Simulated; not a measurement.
Runs of the program on Sr2HN. Symmetry: R-3m, No. 166, trigonal system. Conventional cell: a = 3.813 Å, b = 3.813 Å, c = 18.907 Å, α = 90.00°, β = 90.00°, γ = 120.00°. Sr (site symmetry 3m) is surrounded by 3 N at 2.59 Å and 3 H at 2.84 Å. N (site symmetry -3m) has 6 Sr at 2.59 Å as nearest neighbours. H (site symmetry -3m) is surrounded by 6 Sr at 2.84 Å. The cell comes from a database or a generator and needn't be the stable form of this composition.

```csv
screening (1/Å),share of exact exchange,gap on the mesh (eV),pressure (GPa),largest force (eV/Å)
0.3,0.25,2.49,-0.6,(d)
0.2,0.5,(a),-1.6,(c)
0.1,0.25,3.02,-0.6,0.20
0.2,0.25,2.71,-0.6,0.19
0.2,0.3,(b),-0.8,0.23
```

Alike in all rows: task single point; level HSE06 form with a typed share of exact exchange; potentials or basis built-in PAW; no spin polarisation; cell as given; k mesh 4 × 4 × 4; cutoff (eV) 420; smearing fermi-dirac 0.05 eV; the mesh is coarse, so values aren't converged.

Task: Fill in the values left out.

Result: (a) 3.70; (b) 2.90; (c) 0.38; (d) 0.18.

Caveats: all runs use coarse meshes; the PAW data sets come from PBE, with cores solved anew for the run's functional, which leaves a small shift of forces and pressure; the thresholds are loose for stress.

A k mesh can miss the band edges, and the runs leave out spin-orbit coupling on Sr.

Run times: 5 timed runs behind this (inputs of 4 atoms) took 37 to 50 s of wall time each (median 42 s), on 2 threads of Intel Xeon at 2.7 GHz. Launch command: `dft run input.yaml --threads 2 --pin off --max-ram 5632MiB --backend cpu --events-out ev --progress --plain --runs-dir out`. The hosts were shared, and the program was a development build.
